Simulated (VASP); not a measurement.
Runs of VASP 6.6.1 on TlBi2. Symmetry: P6/mmm, No. 191, hexagonal system. Conventional cell: a = 5.709 Å, b = 5.709 Å, c = 3.394 Å, α = 90.00°, β = 90.00°, γ = 120.00°. Around Bi (site symmetry -6m2) lie 5 Bi at 3.30 to 3.39 Å and 6 Tl at 3.71 Å. Tl (site symmetry 6/mmm) has 2 Tl at 3.39 Å and 12 Bi at 3.71 Å as nearest neighbours. The cell is a database's computed one.

| task | level | spin | cell | k mesh | cutoff (eV) | smearing | mesh quality | gap on the mesh (eV) | pressure (GPa) | relaxed volume (Å³/atom) |
| --- | --- | --- | --- | --- | --- | --- | --- | --- | --- | --- |
| relaxation of cell and atoms | RPBE+D3 | off | relaxed | 6 × 6 × 8 | 600 | fermi-dirac 0.05 eV | not flagged | none | 0.0 | 33.15 |
| relaxation of cell and atoms | revPBE+D3 | off | relaxed | 6 × 6 × 8 | 600 | fermi-dirac 0.05 eV | not flagged | none | 0.0 | 32.63 |
| relaxation of cell and atoms | RPBE+D4 | off | relaxed | 6 × 6 × 8 | 600 | fermi-dirac 0.05 eV | not flagged | none | 0.0 | 30.91 |
| single point | PBE | off | as given | 6 × 6 × 8 | 520 | gaussian 0.026 eV | not flagged | none | 0.7 | - |
| relaxation of cell and atoms | PBEsol+rVV10 | off | relaxed | 6 × 6 × 8 | 600 | fermi-dirac 0.05 eV | not flagged | none | 0.0 | (b) |
| relaxation of cell and atoms | PBEsol+D4 | off | relaxed | 6 × 6 × 8 | 600 | fermi-dirac 0.05 eV | not flagged | none | 0.0 | 29.65 |
| relaxation of cell and atoms | revPBE+D3(BJ) | off | relaxed | 6 × 6 × 8 | 600 | fermi-dirac 0.05 eV | not flagged | none | 0.0 | (a) |
| relaxation of cell and atoms | RPBE+D3(BJ) | off | relaxed | 6 × 6 × 8 | 600 | fermi-dirac 0.05 eV | not flagged | none | 0.0 | (c) |
| band structure | LAK | off | as given | 6 × 6 × 8 | 520 | fermi-dirac 0.05 eV | not flagged | - | 4.8 | - |

Alike in all rows: potentials or basis VASP PAW PBE potentials, release 64 (Bi_d, Tl_d).

Question: Fill in the values left out.

Answer: (a) 30.40; (b) 30.28; (c) 23.08.

Caveats: spin-orbit coupling is left out, which moves the levels of the heavy elements; the PAW data sets were made with another functional, which shifts forces and pressure a little (some runs); pairwise dispersion overbinds metals, which lowers pressure and volume (some runs); the volume moved by over 15 % at a fixed basis, so the end points are rough (some runs).

A k mesh can miss the band edges, and the runs leave out spin-orbit coupling on Bi, Tl.

A gap of «none» marks a metal or a gap under the smearing width.

Cost: 9 timed runs behind this (inputs of 3 atoms) took 70 s to 12 min of wall time each (median 4.2 min), on one MPI rank of AMD EPYC 9R45 (Zen 5) or Intel Xeon 6975P-C (Granite Rapids). For example: PBE single point, 70 s; RPBE+D3 cell relaxation, 2.5 min; revPBE+D3 cell relaxation, 2.9 min; RPBE+D3(BJ) cell relaxation, 4.2 min; PBEsol+D4 cell relaxation, 6 min; LAK band structure, 12 min. Launch command: `mpirun -np 1 vasp_std > vasp.out`. Each time covers all that its run computed. The hosts were shared with other jobs.
